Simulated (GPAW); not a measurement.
Si2Ni:

```
Ni Si
1.0
     0.00000    2.70300    2.70300
     2.70300    0.00000    2.70300
     2.70300    2.70300    0.00000
Ni Si
1 2
Direct
  0.00000 0.00000 0.00000
  0.75000 0.75000 0.75000
  0.25000 0.25000 0.25000
```

* Program: GPAW 26.7.0
* Task: relaxation of cell and atoms
* Functional: PBEsol
* Dispersion: D3(BJ)
* Potentials or basis: PAW data sets generated in the run's folder for this functional
* Cutoff: 600 eV
* Basis: pw
* k mesh: 7 × 7 × 7
* Occupations: fermi-dirac, width 0.05 eV
* Spin: collinear spin, ferromagnetic start
* Starting moments: [1.0, 0.0, 0.0] μB

At the start: pressure -4.9 GPa; volume 13.17 Å³/atom.

Task: How do energy, volume and symmetry change on relaxing?

Result: Over 3 steps the energy falls by 6.0 meV/atom and the volume is 12.77 Å³/atom (-3.0 %); space group Fm-3m (No. 225, to 0.05 Å); moment 0.00 μB per cell.

Step by step:
```csv
step,energy change (eV),largest force (eV/Å),pressure (GPa),volume (Å³)
1,0.0000,0.0000,-4.94,39.50
2,-0.0064,0.0000,-4.03,39.27
3,-0.0181,0.0000,0.17,38.31
```

Final structure:
```
Ni Si
1.0
     0.00000    2.67560    2.67560
     2.67560    0.00000    2.67560
     2.67560    2.67560    0.00000
Ni Si
1 2
Direct
  0.00000 0.00000 0.00000
  0.75000 0.75000 0.75000
  0.25000 0.25000 0.25000
```

Caveat: each step starts from the last one's moments, so a moment once lost doesn't come back; the stock nickel data set gives pressures a few GPa off other programs; the real-space grid changes only in steps as the cell moves; pairwise dispersion overbinds metals, which lowers pressure and volume.

The PBEsol+D3(BJ) cell relaxation behind this (3 atoms in its input) needed 94 s (wall time) on one thread of Arm Neoverse V2. The host was shared with other jobs.
